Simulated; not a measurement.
Crystal: Ti2Ag.

```
Ag Ti
1.0
    -1.47266    1.47266    5.91196
     1.47266   -1.47266    5.91196
     1.47266    1.47266   -5.91196
Ag Ti
1 2
Cartesian
  0.0000 0.0000 0.0000
  0.0000 0.0000 7.9399
  0.0000 0.0000 3.8840
```

The cell comes from a database or a generator and needn't be the stable form of this composition.

- Program: an electronic-structure code
- Task: relaxation of cell and atoms
- Functional: revPBE
- Potentials or basis: built-in PAW
- Cutoff: 420 eV (not typed: the program's choice for these potentials)
- k mesh: 13 × 13 × 13
- Occupations: fermi-dirac, width 0.05 eV
- Spin: no spin polarisation

At the start: volume 17.10 Å³/atom.

Problem. Where does the relaxation end?

Solution. It ends after 6 steps and the volume is 17.77 Å³/atom (+4.0 %); space group I4/mmm (No. 139, to 0.05 Å).

Step by step:
| step | energy change (eV) | largest force (eV/Å) | volume (Å³) |
| --- | --- | --- | --- |
| 1 | 0.0000 | 0.0522 | 51.29 |
| 2 | -0.0270 | 0.0005 | 53.15 |
| 3 | -0.0274 | 0.0212 | 53.36 |
| 4 | -0.0277 | 0.0099 | 53.37 |
| 5 | -0.0278 | 0.0001 | 53.32 |
| 6 | -0.0282 | 0.0002 | 53.32 |

Final structure:
```xyz
3
Lattice="-1.4824 1.4824 6.0658 1.4824 -1.4824 6.0658 1.4824 1.4824 -6.0658" Properties=species:S:1:pos:R:3 pbc="T T T"
Ag    0.0000    0.0000    0.0000
Ti    0.0000    0.0000    8.1601
Ti    0.0000    0.0000    3.9714
```

Caveat: the plane-wave basis is chosen anew once the cell has moved, so the energies of steps on either side of that aren't comparable; the PAW data sets come from PBE, with cores solved anew for the run's functional, which leaves a small shift of forces and pressure.

The revPBE cell relaxation behind this (3 atoms in its input) needed 1.7 min on 2 threads of Intel Xeon at 2.5 GHz (Skylake/Cascade Lake), with a peak memory of 0.54 GiB. Command: `dft run input.yaml --threads 2 --pin off --max-ram 5632MiB --backend cpu --events-out ev --progress --plain --runs-dir out`. The host was shared, so the time is rough. The program was a development build.
